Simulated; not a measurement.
Input and command of a plane-wave DFT calculation:

```yaml
crystal:
  lattice:
    - [-6.4336947495, 0.0, 0.0]
    - [0.0, -6.4336947495, 0.0]
    - [0.0, 0.0, 7.873019934]
  atoms:
    - { symbol: Si, position: [0.75, 0.75, 0.8350991367] }
    - { symbol: Si, position: [0.5, 0.5, 0.3350991367] }
    - { symbol: Si, position: [0.25, 0.75, 0.8350991367] }
    - { symbol: Si, position: [0.0, 0.5, 0.3350991367] }
    - { symbol: Si, position: [0.75, 0.25, 0.8350991367] }
    - { symbol: Si, position: [0.5, 0.0, 0.3350991367] }
    - { symbol: Si, position: [0.25, 0.25, 0.8350991367] }
    - { symbol: Si, position: [1.0, 1.0, 0.3350991367] }
    - { symbol: Si, position: [0.75, 0.75, 0.1649008633] }
    - { symbol: Si, position: [0.5, 0.5, 0.6649008633] }
    - { symbol: Si, position: [0.25, 0.75, 0.1649008633] }
    - { symbol: Si, position: [0.0, 0.5, 0.6649008633] }
    - { symbol: Si, position: [0.75, 0.25, 0.1649008633] }
    - { symbol: Si, position: [0.5, 0.0, 0.6649008633] }
    - { symbol: Si, position: [0.25, 0.25, 0.1649008633] }
    - { symbol: Si, position: [1.0, 1.0, 0.6649008633] }
    - { symbol: Ru, position: [0.5, 0.5, 0.0] }
    - { symbol: Mo, position: [0.25, 0.25, 0.5] }
    - { symbol: Mo, position: [0.75, 0.25, 0.5] }
    - { symbol: Mo, position: [0.5, 0.0, 0.0] }
    - { symbol: Mo, position: [0.25, 0.75, 0.5] }
    - { symbol: Mo, position: [0.0, 1.0, 0.0] }
    - { symbol: Mo, position: [0.75, 0.75, 0.5] }
basis:
  ecutwfc: 420
  xc_grid: 2
kpoints:
  mp_grid: { grid: [4, 4, 3], shift: [0.5, 0.5, 0.0] }
hamiltonian:
  xc: pbe
scf:
  occupations: { method: gaussian, width: 0.1 }
output:
  forces: true
  stress: false
  eigenvalues: true
  write_density: true
  write_potential: true
  elf: true
  volumetric_format: npy
relax:
  adjacent_minimum: "off"
  f_tol: 0.02
  max_steps: 60
```

```bash
dft run input.yaml --threads 4 --pin off --max-ram 10240MiB --backend cpu --events-out ev --progress --plain --runs-dir out
```

Processor: Intel(R) Xeon(R) Processor @ 2.50GHz (Skylake/Cascade Lake), 4 threads, on a host shared with other jobs.

Problem. Estimate time, memory and problem size.

Solution. About 51 s on 4 threads of Intel(R) Xeon(R) Processor @ 2.50GHz (Skylake/Cascade Lake), on a shared host, peak memory 1.2 GiB. It solves 105 bands at 8 k points (the mesh reduced by symmetry) with about 6335 plane waves, in 30 SCF iterations over 5 ionic steps.
